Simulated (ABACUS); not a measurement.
The system is SiRu.

```
Ru Si
1.0
     2.91612    0.00000    0.00000
     0.00000    2.91612    0.00000
     0.00000    0.00000    2.91612
Ru Si
1 1
Direct
  0.00000 0.00000 0.00000
  0.50000 0.50000 0.50000
```

The cell comes from a database or a generator and needn't be the stable form of this composition.

Base run:

```yaml
Program: ABACUS 3.10.1
Functional: PBEsol
Potentials_or_basis: SG15 ONCV 1.2 PBE
Cutoff: 1143 eV
Density_cutoff: 4572 eV
Basis: plane waves
k_mesh: 6 × 6 × 6
Occupations: fermi-dirac, width 0.05 eV
Spin: no spin polarisation
```

Its results: band gap on the k mesh none (metal or under the smearing width); pressure 0.3 GPa.

Q: After a change of settings the same cell gave: band gap on the k mesh none (metal or under the smearing width); pressure -2.4 GPa. Which change was it?
A. functional from PBEsol to r2SCAN
B. functional from PBEsol to LDA
C. functional from PBEsol to r2SCAN; cutoff from 1143 eV to 1320 eV; density cutoff from 4572 eV to 5279 eV
D. functional from PBEsol to TPSS

A: B.

LDA binds more tightly than PBEsol, so the same cell stands under less pressure.

Caveats: the potentials were made for another functional, which shifts forces and pressure.

Time and hardware: 5 timed runs behind this (inputs of 2 atoms) needed 3.5 to 39 s of wall time each (median 12 s), on 4 MPI ranks of Intel Xeon Platinum 8259CL (Skylake/Cascade Lake) or Intel Xeon Platinum 8375C (Ice Lake). The hosts were shared with other jobs.
